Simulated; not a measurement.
**Several inputs for LaScO3**

Cell: a structure deposited in the COD, taken as it stands.

Space group Pnma (No. 62); a = 5.7907, b = 8.0945, c = 5.6803 Å.

| site | Wyckoff | site symmetry | x | y | z |
| --- | --- | --- | --- | --- | --- |
| La | 4c | .m. | 0.9572 | 0.2500 | 0.0100 |
| Sc | 4b | -1 | 0.5000 | 0.0000 | 0.0000 |
| O9 | 8d | 1 | 0.2958 | 0.9479 | 0.7073 |
| O17 | 4c | .m. | 0.5277 | 0.2500 | 0.9032 |

One atom of each set is listed.

Reference run. Computed with an electronic-structure code: DFT, PBE, plane waves and PAW, scalar-relativistic, 420 eV cutoff, Γ-centred 4×3×4 k-points, Fermi–Dirac smearing 0.02 eV.

It gives V_zz (10²¹ V/m²) La -12.42 (η 0.03), O9 2.00 (η 0.29), Sc -1.24 (η 0.73), among others. Each of these runs changes the input as listed (caps on SCF iterations aside):

A. basis.ecutwfc: not typed → 700 eV
B. hamiltonian.dispersion: not typed → d4

Problem. How does each run end, and how far do the gradients move?

Solution. 

| run | La V_zz (η) | O9 V_zz (η) | Sc V_zz (η) | largest change of a gradient tensor, all atoms | note |
| --- | --- | --- | --- | --- | --- |
| A | -12.40 (0.03) | 2.00 (0.29) | -1.24 (0.73) | 0.02 | converged |
| B | -12.42 (0.03) | 2.00 (0.29) | -1.24 (0.73) | 0.00 | converged |

Run A moves them most, on La (V_zz from -12.42 to -12.40).

On the reference run: The values hang on the deposited positions: relaxing the atoms moves V_zz on Sc from -1.24 to -0.74, on O17 from 1.08 to 0.84. Without spin–orbit coupling (the program notes it for La) the gradients can shift by some per cent, and by up to a factor of two, as the program warns.

Timing: 4 timed runs behind this (inputs of 20 atoms) took 25 to 76 s of wall time each, on one thread of Intel Xeon 6975P-C (Granite Rapids). Launch command: `dft run input.yaml --threads 1 --pin off --max-ram 3072MiB --backend cpu --events-out ev --progress --plain --runs-dir out`. The hosts were shared, so the times are rough. The program was a development build.
